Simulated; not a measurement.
Crystal: EuFe2As2.

```
Eu As Fe
1.0
    -1.95310    1.95310    6.06235
     1.95310   -1.95310    6.06235
     1.95310    1.95310   -6.06235
Eu As Fe
1 2 2
Direct
  0.00000 0.00000 0.00000
  0.63750 0.63750 0.00000
  0.36250 0.36250 0.00000
  0.75000 0.25000 0.50000
  0.25000 0.75000 0.50000
```

Base run:

- Program: an electronic-structure code
- Functional: PBEsol
- Potentials or basis: built-in PAW
- Cutoff: 420 eV (not typed: the program's choice for these potentials)
- k mesh: 10 × 10 × 10
- Occupations: fermi-dirac, width 0.05 eV
- Spin: no spin polarisation

Its results: band gap on the k mesh none (metal or under the smearing width); pressure -14.7 GPa; largest force 1.058 eV/Å.

**Question.** The run is repeated on the same cell with these changes: spin from no spin polarisation to collinear spin, ferromagnetic start. What comes out?

**Answer.** Band gap on the k mesh none (metal or under the smearing width); pressure -10.9 GPa; net moment 8.35 μB per cell; site moments Eu +6.77; As -0.05; Fe +0.72 μB; largest force 0.967 eV/Å.

Caveats: without U or exact exchange the f levels are misplaced, which can close gaps and shift moments and volumes; the PAW data sets come from PBE, with cores solved anew for the run's functional, which leaves a small shift of forces and pressure; forces of over 1 eV/Å show positions far from the minimum, so gaps and moduli don't describe the material at rest (some runs); spin-orbit coupling is left out, which moves the levels of the heavy elements (some runs).

Time and hardware: of two timed runs behind this (PBEsol single point; inputs of 5 atoms), the shorter took 20 s of wall time and the longer 5.1 min, on 2 threads of Arm Neoverse V1. Launch command: `dft run input.yaml --threads 2 --pin off --max-ram 5632MiB --backend cpu --events-out ev --progress --plain --runs-dir out`. The hosts were shared, and the program was a development build.
